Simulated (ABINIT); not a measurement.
## HgPd (Potarite): single point with PBE

The system is HgPd (Potarite).

```
Hg Pd
1.0
     3.02600    0.00000    0.00000
     0.00000    3.02600    0.00000
     0.00000    0.00000    3.70200
Hg Pd
1 1
Direct
  0.00000 0.00000 0.00000
  0.50000 0.50000 0.50000
```

```json
{
  "Program": "ABINIT 10.8.3 (patched build)",
  "Task": "single point",
  "Functional": "PBE",
  "Potentials or basis": "JTH PAW PBE v2.0",
  "Cutoff": "599 eV",
  "k mesh": "9 × 9 × 7",
  "Occupations": "fermi-dirac, width 0.05 eV",
  "Spin": "no spin polarisation",
  "Fine-grid cutoff": "1197.3 eV",
  "Exchange and correlation inside the PAW spheres": "full angular mesh (pawxcdev 0, this build's default; the released program takes 1)"
}
```

* Pressure: 8.6 GPa
* Band gap on the k mesh: none (metal or under the smearing width)
* Valence electrons inside the program's atomic spheres: Hg 10.01; Pd 16.89

Stress tensor (GPa, compression positive):
```
8.24 0.00 0.00
0.00 8.24 0.00
0.00 0.00 9.30
```

Levels at points of the mesh, in eV from the Fermi level:
```csv
k point,band 13,band 14,band 15,band 16,band 17,band 18
"(0.00, 0.00, 0.00)",-1.60,-1.60,-1.47,2.62,8.13,8.13
```

It took 78 s on 1 thread of Arm Neoverse V1 (shared host), peak memory 0.14 GiB.

Spin-orbit coupling is left out, which matters for the levels of Hg.
